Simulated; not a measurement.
# Calculated gradients around a point defect for AlN with Sb replacing N

Defect: Sb replacing N, neutral cell, 48 atoms; a supercell of AlN (wurtzite type, P6_3mc) built from a structure deposited in the COD, with the ions relaxed around the defect (PBE).

```yaml
crystal:
  lattice:
    - [9.33900, 0.00000, 0.00000]
    - [-3.11300, 5.39187, 0.00000]
    - [0.00000, 0.00000, 9.96200]
  atoms:
    - { symbol: Al, position: [0.11066, 0.33297, 0.93045] }
    - { symbol: Al, position: [0.10997, 0.33290, 0.49531] }
    - { symbol: Al, position: [0.11702, 0.83768, 0.99967] }
    - { symbol: Al, position: [0.10596, 0.82899, 0.50428] }
    - { symbol: Al, position: [0.44091, 0.32983, 0.99907] }
    - { symbol: Al, position: [0.44994, 0.33689, 0.50498] }
    - { symbol: Al, position: [0.44295, 0.83328, 0.99979] }
    - { symbol: Al, position: [0.45315, 0.84069, 0.50441] }
    - { symbol: Al, position: [0.78011, 0.33192, 0.00116] }
    - { symbol: Al, position: [0.77540, 0.34013, 0.50425] }
    - { symbol: Al, position: [0.77807, 0.83646, 0.00186] }
    - { symbol: Al, position: [0.77337, 0.82117, 0.50376] }
    - { symbol: Al, position: [0.24162, 0.14815, 0.26848] }
    - { symbol: Al, position: [0.22716, 0.16001, 0.73785] }
    - { symbol: Al, position: [0.24729, 0.71861, 0.26835] }
    - { symbol: Al, position: [0.22910, 0.68201, 0.73779] }
    - { symbol: Al, position: [0.56068, 0.17842, 0.24963] }
    - { symbol: Al, position: [0.55802, 0.16992, 0.75538] }
    - { symbol: Al, position: [0.54567, 0.65317, 0.24923] }
    - { symbol: Al, position: [0.55600, 0.66566, 0.75504] }
    - { symbol: Al, position: [0.83846, 0.12639, 0.26998] }
    - { symbol: Al, position: [0.87744, 0.15761, 0.73668] }
    - { symbol: Al, position: [0.89318, 0.67138, 0.24815] }
    - { symbol: Al, position: [0.88874, 0.66676, 0.75625] }
    - { symbol: Sb, position: [0.10078, 0.32732, 0.17080] }
    - { symbol: N, position: [0.11090, 0.33354, 0.69603] }
    - { symbol: N, position: [0.11861, 0.83762, 0.19398] }
    - { symbol: N, position: [0.10472, 0.82788, 0.68900] }
    - { symbol: N, position: [0.44706, 0.32745, 0.19043] }
    - { symbol: N, position: [0.45034, 0.33705, 0.69148] }
    - { symbol: N, position: [0.45676, 0.85085, 0.19275] }
    - { symbol: N, position: [0.45354, 0.84090, 0.69129] }
    - { symbol: N, position: [0.77333, 0.33779, 0.19217] }
    - { symbol: N, position: [0.77590, 0.34035, 0.69124] }
    - { symbol: N, position: [0.76399, 0.81442, 0.19316] }
    - { symbol: N, position: [0.77441, 0.82207, 0.69117] }
    - { symbol: N, position: [0.22655, 0.16368, 0.45562] }
    - { symbol: N, position: [0.22770, 0.15956, 0.92399] }
    - { symbol: N, position: [0.22862, 0.67781, 0.45571] }
    - { symbol: N, position: [0.22922, 0.68298, 0.92435] }
    - { symbol: N, position: [0.55667, 0.16927, 0.44045] }
    - { symbol: N, position: [0.55712, 0.16895, 0.94371] }
    - { symbol: N, position: [0.55366, 0.66385, 0.44033] }
    - { symbol: N, position: [0.55394, 0.66462, 0.94432] }
    - { symbol: N, position: [0.87851, 0.15834, 0.45684] }
    - { symbol: N, position: [0.87609, 0.15621, 0.92351] }
    - { symbol: N, position: [0.88923, 0.66732, 0.43912] }
    - { symbol: N, position: [0.89148, 0.66921, 0.94674] }
```

Sites (sets of like atoms) are named by element and the number of their first atom in this list.

The defect sits at fractional position (0.1008, 0.3273, 0.1708).

Level of theory: DFT, PBE, plane waves and PAW, scalar-relativistic, 420 eV cutoff, Γ-centred 3×4×2 k-points, Fermi–Dirac smearing 0.01 eV.

V_zz is the principal component of the electric field gradient with the largest magnitude, η = (V_xx − V_yy)/V_zz and C_Q = eQV_zz/h.

Moments used: Q(121Sb) = -543.0 mb; Q(27Al) = 146.6 mb; Q(14N) = 20.44 mb.

The last gradient column comes from a run on the pure host: its own cell of 4 atoms at the same lattice, PBE, 12×12×7 k-points, ions relaxed with PBE. Small differences can come from the two k-meshes. Its pressure is 4 GPa.

(1) List the sites by distance from the defect with their parameters.

Results:

(1) The run is not spin-polarised.

| site | atoms alike | distance (Å) | V_zz (10²¹ V/m²) | η | C_Q (MHz) | V_zz (η) in the pure host |
| --- | --- | --- | --- | --- | --- | --- |
| Sb | 1 | 0.00 | 9.35 | 1.00 | -123 | N -0.017 (0.00) |
| Al13 | 1 | 2.32 | -0.59 | 0.94 | -2.09 | 0.48 (0.00) |
| Al15 | 1 | 2.33 | -0.65 | 0.73 | -2.31 | 0.48 (0.00) |
| Al21 | 1 | 2.34 | 1.41 | 0.77 | 4.98 | 0.48 (0.00) |
| Al1 | 1 | 2.40 | 2.86 | 0.04 | 10.1 | 0.48 (0.00) |
| N46 | 1 | 3.06 | -2.16 | 0.54 | -1.07 | -0.017 (0.00) |
| N33 | 1 | 3.10 | -2.44 | 0.47 | -1.20 | -0.017 (0.00) |
| N27 | 1 | 3.11 | -3.99 | 0.43 | -1.97 | -0.017 (0.00) |
| N40 | 1 | 3.12 | -2.17 | 0.62 | -1.07 | -0.017 (0.00) |
| N32 | 1 | 5.78 | -0.71 | 0.42 | -0.349 | -0.017 (0.00) |
| Al18 | 1 | 6.23 | -0.42 | 0.43 | -1.50 | 0.48 (0.00) |

The nearest sites are listed, then the nearest (where missing) and the farthest of each element: 11 of 48 sites, with |V_zz| up to 2.41 on the others.

Against the pure host, among the host's own atoms, the gradient tensor moves most on N27 at 3.11 Å, by 4.00 along its most changed direction (V_zz from -0.017 to -3.99); on Al18, the farthest listed (6.23 Å), it moves by 0.87. On Al13, Al15 and Al21 the largest value lies along another axis than in the host, so the two V_zz can't be compared directly. On Al18 the defect's part outweighs the host's, and V_zz turns sign along the same axis.

The impurity has 4 Al at 2.32–2.40 Å; also 1 Al at 3.23 Å.

The defect repeats with the cell of 48 atoms, so it feels its images. N27, N32 and Al18 lie about as near to a second image as to the first, so V_zz and η there (zeros too) aren't those beside a lone defect. The shape of the repeated cell lowers the symmetry of the defect's site from 3m to 1, so η and the spread among like neighbours partly reflect the cell. Without spin–orbit coupling (the program notes it for Sb) the gradients can shift by some per cent, and by up to a factor of two, as the program warns. With these PAW files V_zz is typically within 2 to 3 % of all-electron values, but misses above 10 % occur on Sb. The cell keeps the host's lattice, and with the defect in it the PBE pressure is 14 GPa. Where η is near 1 the sign of V_zz means little.

Time and hardware: of two timed runs behind this (inputs of 4 to 48 atoms), the shorter took 25 s of wall time and the longer 12 min, on one thread of Arm Neoverse N1 or Arm Neoverse V2. Launch command: `dft run input.yaml --threads 1 --pin off --max-ram 3072MiB --backend cpu --events-out ev --progress --plain --runs-dir out`. The machines were shared, and the program was a development build.
